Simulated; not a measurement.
# Relativistic treatment of CsH

```
Cs H
1.0
     3.81841    0.00000    0.00000
     0.00000    3.81841    0.00000
     0.00000    0.00000    3.81841
Cs H
1 1
Direct
  0.00000 0.00000 0.00000
  0.50000 0.50000 0.50000
```

Atom numbers follow the list: Cs1, H2.

The cell is the one relaxed in the Materials Project (mp-632319), not relaxed further here; entries there can be hypothetical.

One fixed cell is solved with r²SCAN by all-electron LAPW under different relativistic treatments. Pressure is positive in compression.

Spin–orbit coupling is left out, though it moves levels of the heavy atoms by tenths of an eV or more.

Sampling and basis: a Γ-centred 8×8×8 k mesh, Fermi–Dirac smearing of 0.01 eV, basis error target 0.5 meV/atom, no spin polarisation.

```
                                             setting  P (GPa)  gap on the k mesh (eV)
                                 scalar-relativistic    -0.05                    3.18
                                    non-relativistic        ?                       ?
scalar-relativistic, inner shells corrected to Dirac    -0.05                    3.18
```

(1) What belongs in the row "non-relativistic", column "gap on the k mesh (eV)"?

(2) What belongs in the row "non-relativistic", column "P (GPa)"?

Results:

(1) 2.95.

(2) 0.08.

Cost: 3 timed runs behind this (inputs of 2 atoms) needed 6.1 to 7.3 s of wall time each, on one thread of Arm Neoverse V1 (where recorded). Launch command: `dft run input.yaml --threads 1 --pin off --max-ram 2048MiB --backend cpu --events-out ev --progress --plain --runs-dir out`. Some hosts were shared, so the times are rough. The program was a development build.
